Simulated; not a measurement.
Ti2O under changes of volume

One of the cells (11.596 Å³/atom); the others are scaled copies at fixed shape and fractional positions:

```
CELL_PARAMETERS angstrom
2.91940 0.00000 0.00000
-1.45970 2.52827 0.00000
0.00000 0.00000 4.71300
ATOMIC_POSITIONS crystal
Ti 0.33333 0.66667 0.72126
Ti 0.66667 0.33333 0.27874
O 0.00000 0.00000 0.00000
```

- Program: an electronic-structure code
- Functional: PBE
- Potentials or basis: all-electron LAPW, scalar-relativistic
- Cutoff: 345 eV (chosen from the basis error)
- Basis error allowed: 0.001 eV/atom
- k mesh: 10 × 10 × 6
- Occupations: fermi-dirac, width 0.05 eV
- Spin: no spin polarisation

```csv
volume (Å³/atom),energy over the lowest point (meV/atom),pressure (GPa),largest force (eV/Å)
10.900,109.22,28.0,1.138
11.132,73.02,22.1,1.133
11.364,44.99,16.7,1.124
11.596,24.33,11.9,1.111
11.828,10.39,7.5,1.096
12.059,?,?,?
12.291,0.00,-0.1,1.060
```

Question: What does the run at 12.059 Å³/atom give?

Answer: Energy over the lowest point 2.47 meV/atom; pressure 3.5 GPa; largest force 1.079 eV/Å.

Worked out: A Birch-Murnaghan fit of order 3 (a polynomial in V^(-2/3)) to the other rows has its minimum at 12.29 Å³/atom with B0 = V·E''(V) = 181 GPa and B' = 4.2 at fixed shape and positions, which overstates the stiffness. It gives 2.48 meV/atom at 12.059 Å³/atom, against the run's 2.47, and -dE/dV = 3.5 GPa, against 3.5.

Energies are extrapolated to zero smearing.

Caveats: forces of over 1 eV/Å show positions far from the minimum, so gaps and moduli don't describe the material at rest.

The runs don't all hold the same shells in valence.

Timing: 7 timed runs behind this (PBE single point; inputs of 3 atoms) took 15 to 17 s of wall time each (median 15 s), on 2 threads of Arm Neoverse V1. Launch command: `dft run input.yaml --threads 2 --pin off --max-ram 5120MiB --backend cpu --events-out ev --progress --plain --runs-dir out`. The hosts were shared with other jobs. The program was a development build.
